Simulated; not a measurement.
# AlAs (F-43m): notebook, part 2 of 2

The steps go on from the part before.

**4. Single point, PBE**

Contents of input.yaml:

```yaml
crystal:
  lattice:
    - [0.0, 2.8304, 2.8304]
    - [2.8304, 0.0, 2.8304]
    - [2.8304, 2.8304, 0.0]
  atoms:
    - { symbol: As, position: [0.75, 0.75, 0.75] }
    - { symbol: Al, position: [0.0, 0.0, 0.0] }
hamiltonian:
  xc: pbe
  pseudopotentials: { kind: paw }
kpoints:
  mp_grid: { grid: [8, 8, 8] }
scf:
  occupations: { method: fermi_dirac, width: 0.05 }
basis:
  ecutwfc: "500 eV"
output:
  forces: true
  stress: true
  eigenvalues: true
```

Potentials or basis: built-in PAW.

Command:

```sh
> dft run input.yaml --threads 2 --pin off --max-ram 5120MiB --backend cpu --events-out ev --progress --plain --runs-dir out
```

Log:

```text
Warning: RAYON_NUM_THREADS=2 ignored (pool sized by the plan → 2); use --threads N
Engine: dft, x86_64-unknown-linux-gnu
Pseudopotentials: kind: paw
Pseudopotential: As, paw, valence charge 15, recommended cutoff 420 eV (normal), As.paw
Pseudopotential: Al, paw, valence charge 3, recommended cutoff 420 eV (normal), Al.paw
Functional definition: PBE
  parameter kappa = 0.804
  parameter beta = 0.06672455060314922
  exchange = pbe_x(kappa = kappa, mu = beta*pi^2/3)
  correlation = pbe_c(beta = beta)
Crystal: 2 atoms, lattice volume = 45.350 Å³
Basis set: ecut = 500 eV, 1139 PW (Γ), exchange–correlation on 60×60×60 points (8 copies of the dense FFT grid, shifted against one another)
Bands: 13, of which v1, the nominal top of the filled ones, is band 9 counted from 1 (8 counted from 0)
Symmetry: 24 space group operations
Space group: F-43m (ITA 216), of the structure as read, at distance tolerance 3.6e-5 Å
k-points: 29 of 512 (time reversal used)
Non-local potential: As, projectors of the file, l = 0: 2, l = 1: 2, l = 2: 3, l = 3: 1
Non-local potential: Al, projectors of the file, l = 0: 2, l = 1: 2, l = 2: 1
PAW form: soft (Blöchl's): semilocal exchange-correlation on the pseudo side does not see the compensation charge
PAW one-centre angular grid: As, 590 points (default); XC on 64 Gauss nodes
PAW one-centre angular grid: Al, 110 points (default); XC on 64 Gauss nodes
Initial density: superposition of atomic densities (neutral atoms: chi_scale 0, normalization atom), corrected by the library's trained network
Initial wavefunctions: pseudopotential atomic-orbital guess
Functional: x = pbe(κ = 0.804, μ = 0.2195149727645171), c = pbe(β = 0.06672455060314922)
SCF iter   1: F=—  HF=-5394.603092 eV  |F-HF|=—  |Δ(HF+E_count)|=         —  Δρ=1.66e-3  dr2=2.27e-3  ethr=1.77e-3  ⟨swp⟩=5.6  Hψ=2287  notcnv=0
preconditioner: auto → none  [insulator: Δε(μ)=1.420 eV  Ē_g=9.908 eV  σ=0.050 eV  W_gap=1.00  n_scr=14 (ndim 8)  ℏωp=15.6 eV  f_vac=0.006  D(μ)=0.00/eV (n_scr^D=0)  ε∞_Penn≈3.5]
SCF iter   2: F=—  HF=-5394.602345 eV  |F-HF|=—  |Δ(HF+E_count)|=   7.47e-4  Δρ=4.86e-4  dr2=1.03e-4  ethr=1.26e-5  ⟨swp⟩=1.9  Hψ=682  notcnv=0
SCF iter   3: F=—  HF=-5394.602383 eV  |F-HF|=—  |Δ(HF+E_count)|=   3.87e-5  Δρ=1.98e-4  dr2=1.32e-5  ethr=5.71e-7  ⟨swp⟩=1.6  Hψ=434  notcnv=0
SCF iter   4: F=—  HF=-5394.602393 eV  |F-HF|=—  |Δ(HF+E_count)|=   9.80e-6  Δρ=2.36e-5  dr2=1.36e-7  ethr=7.31e-8  ⟨swp⟩=2.0  Hψ=491  notcnv=0
iter 5 did not close the SCF: its close was put off for the readings that it lacked (scf_convergence_deferred on its scf_iter line)
SCF iter   5: F=-5394.602393 eV  HF=-5394.602393 eV  |F-HF|=1.32e-8  |Δ(HF+E_count)|=   1.69e-7  Δρ=3.67e-6  dr2=5.41e-9  ethr=7.57e-10  ⟨swp⟩=2.0  Hψ=638  notcnv=0
SCF iter   6: F=-5394.602393 eV  HF=-5394.602393 eV  |F-HF|=4.02e-10  |Δ(HF+E_count)|=   3.28e-9  Δρ=9.48e-7  dr2=3.02e-10  ethr=3.01e-11  ⟨swp⟩=1.6  Hψ=1158  notcnv=0
SCF 1 converged in 6 iterations: F = -5394.602393 eV  dr2 = 3.02e-10
SCF converged after 6 iterations
Free energy (F): -5394.602393 eV
Harris-Foulkes:  -5394.602393 eV  (|F-HF|=4.02e-10)
Internal energy: -5394.602393 eV  (E = F + TS)
E sigma→0 (E₀):  -5394.602393 eV
Entropy (-TS):   -0.000000 eV (-0.000 meV/atom)
Fermi energy:    7.097096 eV
--- Per-component energies (eV) ---
  E_band       = -266.343534
  E_kinetic    = 126.795045
  E_local      = -2113.628323  (includes V_loc(G=0)·N_el)
  E_nonlocal   = -659.866380
  E_hartree    = 1130.681742
  E_xc         = -119.109906
  E_vxc        = -108.454301  (∫ρ·V_xc dr)
  E_paw        = -2303.138505  (= ΣΔE_a)
  E_vpaw       = 227.447149  (= ΣTr[D̂ρ^β])
  E_aug_tail   = -0.000007  (compensation charges beyond the density's cutoff)
  E_ewald      = -1456.336059
  E_smearing   = -0.000000  (= −TS)
  E_closure    = -0.000000  (closes the sum)
  Σ components = -5394.602393   (vs F -5394.602393, Δ=0.00e0)
--- Forces (eV/Å), atoms counted from 1 ---
  atom   1  As     0.00000000     0.00000000    -0.00000000
  atom   2  Al    -0.00000000     0.00000000     0.00000000
  max |Σ_I F_I| component: 1.50e-16 eV/Å
--- Stress (GPa, compression-positive) ---
        2.586187       0.000000      -0.000000
       -0.000000       2.586187       0.000000
       -0.000000       0.000000       2.586187
  P = ⅓ Tr σ = 2.5862 GPa (25.862 kbar)
--- Band table (eV; the first three rows and the last of 29) ---
  k-point 0: bands = ["-28.0040", "-28.0040", "-28.0040", "-27.9934", "-27.9934", "-5.4965", "6.3670", "6.3670", "6.3670", "8.4211", "10.6703", "10.6703", "10.6703"]
  k-point 1: bands = ["-28.0039", "-28.0038", "-28.0038", "-27.9933", "-27.9933", "-5.3438", "4.9437", "6.2069", "6.2069", "9.1674", "10.9516", "10.9516", "11.0733"]
  k-point 2: bands = ["-28.0038", "-28.0035", "-28.0035", "-27.9933", "-27.9933", "-4.9203", "2.9884", "5.8905", "5.8905", "8.9906", "11.2917", "11.2917", "12.8235"]
  k-point 28: bands = ["-28.0037", "-28.0032", "-28.0021", "-27.9936", "-27.9928", "-3.5011", "1.2909", "3.1983", "3.5535", "10.6959", "12.0177", "12.0826", "12.4335"]
```

Wall time 3.8 s (2 threads of Intel Xeon at 2.50GHz (Skylake/Cascade Lake), shared host); peak memory 0.34 GiB.

What came out:

| Quantity | Value |
| --- | --- |
| Free energy | -5394.6024 eV |
| Pressure | 2.6 GPa |
| Band gap on the k mesh | 1.44 eV, indirect (least direct gap 2.05 eV) |

**5. Summary**

| task | level | cell | cutoff (eV) | gap on the mesh (eV) | pressure (GPa) | relaxed volume (Å³/atom) |
| --- | --- | --- | --- | --- | --- | --- |
| relaxation of cell and atoms | PBEsol+D4 | relaxed | 420 | 1.31 | 0.0 | 22.45 |
| relaxation of cell and atoms | SVWN5 | relaxed | 420 | 1.32 | 0.0 | 22.28 |
| single point | PBE | as given | 500 | 1.44 | 2.6 | - |

Alike in all rows: potentials or basis built-in PAW; no spin polarisation; k mesh 8 × 8 × 8; smearing fermi-dirac 0.05 eV.

Caveats: the plane-wave basis is chosen anew once the cell has moved, so the energies of steps on either side of that aren't comparable (some runs); the PAW data sets come from PBE, with cores solved anew for the run's functional, which leaves a small shift of forces and pressure (some runs).

Total energies depend on the potentials used, so only differences within one code and one set of settings carry meaning.
